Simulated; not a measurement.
Strain response of YGe2Ru2

Level of theory: DFT r2SCAN, scalar-relativistic, plane waves, PAW. Run with 500 eV cutoff, 8×8×4 k-mesh, Gaussian smearing of 0.10 eV, no spin polarisation.

Starting point, cell and atoms relaxed:

```yaml
crystal:
  lattice:
    - [4.24283, 0.00000, 0.00000]
    - [0.00000, 4.24283, 0.00000]
    - [0.00000, 0.00000, 9.80094]
  atoms:
    - { symbol: Y, position: [0.00000, 0.00000, 0.00000] }
    - { symbol: Y, position: [0.50000, 0.50000, 0.50000] }
    - { symbol: Ge, position: [0.00000, 0.00000, 0.36871] }
    - { symbol: Ge, position: [0.50000, 0.50000, 0.13129] }
    - { symbol: Ge, position: [0.50000, 0.50000, 0.86871] }
    - { symbol: Ge, position: [0.00000, 0.00000, 0.63129] }
    - { symbol: Ru, position: [0.00000, 0.50000, 0.25000] }
    - { symbol: Ru, position: [0.50000, 0.00000, 0.25000] }
    - { symbol: Ru, position: [0.50000, 0.00000, 0.75000] }
    - { symbol: Ru, position: [0.00000, 0.50000, 0.75000] }
```

Deformation: biaxial strain in the a-b plane, with the length and tilt of c and the atoms relaxed, all within the symmetry that the strain leaves. Energies are extrapolated to zero smearing. Stress is positive in compression, on the Cartesian axes of the cell above.

```
strain (%)  ΔE (meV/atom) a (Å) b (Å) c (Å)  σxx (GPa)  σyy (GPa)  σzz (GPa)
      -4.0              ?  4.073  4.073      ?          ?          ?          ?
      -2.0              ?  4.158  4.158      ?          ?          ?          ?
      +0.0            0.0  4.243  4.243  9.801       0.07       0.07      -0.07
      +2.0           11.0  4.328  4.328  9.634      -5.13      -5.13      -0.01
```

Question: Fill in the row at -4.0 %.

Answer: ΔE 40.5 meV/atom; c 10.246 Å; σxx 8.56 GPa; σyy 8.56 GPa; σzz 0.01 GPa.

Question: Fill in the row at -2.0 %.

Answer: ΔE 11.3 meV/atom; c 9.999 Å; σxx 4.73 GPa; σyy 4.73 GPa; σzz 0.01 GPa.

Cost: 4 runs of about 19 core-minutes in all, on Intel Xeon Platinum 8488C (Sapphire Rapids) (shared hosts).